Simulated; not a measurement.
## Structures of Rb₃Sr: which is lowest?

Plane-wave DFT with scalar-relativistic PAW potentials, cutoff 420 eV, Γ-centred meshes chosen by cell and gap, Gaussian smearing with energies taken to zero width. Every cell was relaxed (cell and atoms) in a run of its own, within the symmetry of its start. Functional: PBE.

Relaxed structures (starts from databases or built by putting these elements on another compound's sites):
A. P6_3/mmc, 8 atoms in the computed cell, a = 9.676 Å, c = 7.911 Å; sites (symmetry × multiplicity) Rb mm2 × 6, Sr -6m2 × 2; start: built
B. Fm-3m, 4 atoms in the computed cell, a = 10.881 Å; sites (symmetry × multiplicity) Rb -43m × 8 + m-3m × 4, Sr m-3m × 4; start: database
C. P6_3/mmc, 8 atoms in the computed cell, a = 7.707 Å, c = 13.771 Å; sites (symmetry × multiplicity) Rb -6m2 × 2 + 3m. × 4, Sr -6m2 × 2; start: built

Task: Rank them by energy. Could pressure change the order?

Result:
```tsv
structure	group	E − E(lowest) (meV/atom)	V (Å³/atom)	gap on mesh (eV)
A	P6_3/mmc	0.0	80.19	0.00
B	Fm-3m	1.9	80.51	0.00
C	P6_3/mmc	51	88.54	0.00
```

A and B are level within the 5 meV/atom that separate runs leave open. The two lowest differ in volume by under 3 %, too little for a first-order estimate of what pressure does to that pair (other pairs aren't weighed here). Other structures may lie lower than all of these, and vibrations aren't counted.

Timing: 3 timed runs behind this (PBE cell relaxation; inputs of 4 to 8 atoms) needed 34 to 87 s of wall time each, on one thread of Arm Neoverse V2 (where recorded). Launch command of the longest: `dft run input.yaml --threads 1 --pin off --max-ram 2560MiB --backend cpu --events-out ev --progress --plain --runs-dir out`. Some hosts were shared, and the program was a development build.
